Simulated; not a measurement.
Crystal: PbClF (Matlockite).

```
CELL_PARAMETERS angstrom
4.10600 0.00000 0.00000
0.00000 4.10600 0.00000
0.00000 0.00000 7.23000
ATOMIC_POSITIONS crystal
Pb 0.50000 0.00000 0.80000
Pb 0.00000 0.50000 0.20000
Cl 0.50000 0.00000 0.35000
Cl 0.00000 0.50000 0.65000
F 0.50000 0.50000 0.00000
F 0.00000 0.00000 0.00000
```

Base run:

* Program: an electronic-structure code
* Functional: PBEsol
* Potentials or basis: built-in PAW
* Cutoff: 420 eV (not typed: the program's choice for these potentials)
* k mesh: 7 × 7 × 4
* Occupations: fermi-dirac, width 0.05 eV
* Spin: no spin polarisation

Its results: band gap on the k mesh 3.22 eV, direct; pressure -0.7 GPa; largest force 0.361 eV/Å.

Task: The run is repeated on the same cell with these changes: functional from PBEsol to r2SCAN; cutoff from 420 eV (not typed: the program's choice for these potentials) to 500 eV (not typed: the program's choice for these potentials). What comes out?

Result: Band gap on the k mesh 3.82 eV, direct; pressure 0.7 GPa; largest force 0.332 eV/Å.

r2SCAN gives the wider gap, since meta-GGAs in the generalised Kohn-Sham scheme recover part of the derivative discontinuity.

Caveats: spin-orbit coupling is left out, which as a rule narrows the gap of such compounds by several tenths of an eV; the PAW data sets come from PBE, with cores solved anew for the run's functional, which leaves a small shift of forces and pressure.

Wall-clock times with 6 atoms in the input: PBEsol band structure, 30 s; r2SCAN band structure, 70 s. They ran on 2 threads of Intel Xeon at 2.5 GHz (Skylake/Cascade Lake). Launch command: `dft run input.yaml --threads 2 --pin off --max-ram 5632MiB --backend cpu --events-out ev --progress --plain --runs-dir out`. This isn't a like-for-like benchmark. The hosts were shared with other jobs. The program was a development build.
